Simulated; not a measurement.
InSb: work and stress of cleavage

These are results of DFT PBE, scalar-relativistic, plane waves, PAW, not measurements. The runs took a 420 eV cutoff, a Γ-centred 18×11×5 mesh and Gaussian smearing (0.15 eV). No spin polarisation. Energies are free energies at this smearing, counted from the undisturbed cell; pressure is positive in compression.

The undisturbed cell (relaxed at this level; this form isn't the usual structure):

```xyz
8
Lattice="0.0000 0.0000 -3.3045 -5.5821 0.0000 0.0000 0.0000 12.2468 0.0000" Properties=species:S:1:pos:R:3 pbc="T T T"
In   -2.7910    4.5926   -1.2459
In    0.0000    1.5309   -2.8982
In   -2.7910   10.7160   -1.2459
In    0.0000    7.6543   -2.8982
Sb   -2.7910    1.5309   -1.2352
Sb    0.0000   10.7160   -2.8874
Sb   -2.7910    7.6543   -1.2352
Sb    0.0000    4.5926   -2.8874
```

The cut lies on the cell's a–b face, a (0 1 0) plane (indices in the standard cell, whose axes needn't be the Cartesian ones shown) of area 18.45 Å², between layers 3.06 Å apart. Vector c is lengthened by d along the normal with the atoms' Cartesian places fixed: one unrelaxed cut a cell. The traction is positive where the two halves pull on each other.

```csv
d (Å),energy (J/m²),traction (GPa)
0.00,0.000,-0.07
0.50,0.204,5.48
1.00,0.438,3.62
2.00,0.629,0.75
3.00,0.664,0.13
6.00,0.673,0.00
```

Problem. What are the work of separation and the cleavage stress, and do they fit the universal binding curve?

Solution. The energy levels off near W ≈ 0.673 J/m² (the traction is down to 0.00 GPa), the energy of the two unrelaxed faces, 0.337 J/m² each on average. The largest sampled traction is 5.48 GPa at d = 0.50 Å, and a parabola through it and its two neighbours peaks at σ_max ≈ 5.71 GPa, d ≈ 0.62 Å. The curve E = W[1 − (1 + d/ℓ)exp(−d/ℓ)] peaks in traction at d = ℓ with σ_max = W/(eℓ); with 1 J/m² per Å = 10 GPa this W and σ_max give ℓ = 0.43 Å. A parabola through that curve at the same three d peaks at 0.62 Å, against 0.62 Å here, a fair fit. Real crystals break at far lower stress, because cracks concentrate it, and on the plane of lowest W, which needn't be this one.

The cut is rigid; relaxing the faces lowers these energies and usually the stresses.

In a metal these slopes depend on the k mesh and the smearing.

Cost: 6 runs of about 35 core-minutes in all, on Arm Neoverse V1 (shared hosts).